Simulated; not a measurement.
BaC2:

```xyz
3
Lattice="2.6188 1.5120 2.4860 -2.6188 1.5120 2.4860 0.0000 -3.0239 2.4860" Properties=species:S:1:pos:R:3 pbc="T T T"
Ba    0.0000    0.0000    0.0000
C     0.0000    0.0000    3.0955
C     0.0000    0.0000    4.3624
```

The cell comes from a database or a generator and needn't be the stable form of this composition.

Program: an electronic-structure code. Alike in all runs: task single point; level HSE06 form with a typed share of exact exchange; potentials or basis built-in PAW; no spin polarisation; cell as given; k mesh 4 × 4 × 4; cutoff (eV) 420; smearing fermi-dirac 0.05 eV.

Question: Order these runs on this cell by their band gap on the k mesh, lowest first.
A. screening (1/Å) 0.1
B. screening (1/Å) 0.2
C. screening (1/Å) 0.3
D. screening (1/Å) 0.4
E. screening (1/Å) 0.15

Answer: D (2.23 eV), C (2.43 eV), B (2.68 eV), E (2.84 eV), A (3.01 eV).

Caveats: spin-orbit coupling is left out, which moves the levels of the heavy elements.

A k mesh can miss the band edges.

Not every run made on this cell is shown here.

Time and hardware: 5 timed runs behind this (inputs of 3 atoms) took 18 to 28 s of wall time each (median 25 s), on 2 threads of Intel Xeon at 2.7 GHz. The hosts were shared, so the times are rough. The program was a development build.
